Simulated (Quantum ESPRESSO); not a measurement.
Crystal: BaHCl.

```
CELL_PARAMETERS angstrom
4.40800 0.00000 0.00000
0.00000 4.40800 0.00000
0.00000 0.00000 7.20200
ATOMIC_POSITIONS crystal
Ba 0.50000 0.00000 0.78500
Ba 0.00000 0.50000 0.21500
Cl 0.50000 0.00000 0.35000
Cl 0.00000 0.50000 0.65000
H 0.50000 0.50000 0.00000
H 0.00000 0.00000 0.00000
```

Base run:

- Program: Quantum ESPRESSO 7.5
- Functional: PBEsol
- Potentials or basis: GBRV 1.5 PBEsol
- Cutoff: 612 eV
- Density cutoff: 4898 eV
- k mesh: 6 × 6 × 4
- Occupations: fermi-dirac, width 0.05 eV
- Spin: no spin polarisation

Its results: band gap on the k mesh 3.12 eV, direct; pressure -1.4 GPa; largest force 0.292 eV/Å.

Problem. The run is repeated on the same cell with these changes: functional from PBEsol to LDA; potentials or basis from GBRV 1.5 PBEsol to GBRV 1.5 LDA. What comes out?

Solution. Band gap on the k mesh 2.99 eV, direct; pressure -2.9 GPa; largest force 0.224 eV/Å.

Caveats: spin-orbit coupling is left out, which moves the levels of the heavy elements; some levels on the path didn't converge (some runs).

Not every run made on this cell is shown here.

Wall times with 6 atoms in the input: PBEsol band structure, 73 s; LDA band structure, 76 s. They ran on 2 MPI ranks of Intel Xeon 6975P-C (Granite Rapids). This isn't a like-for-like benchmark. The hosts were shared with other jobs.
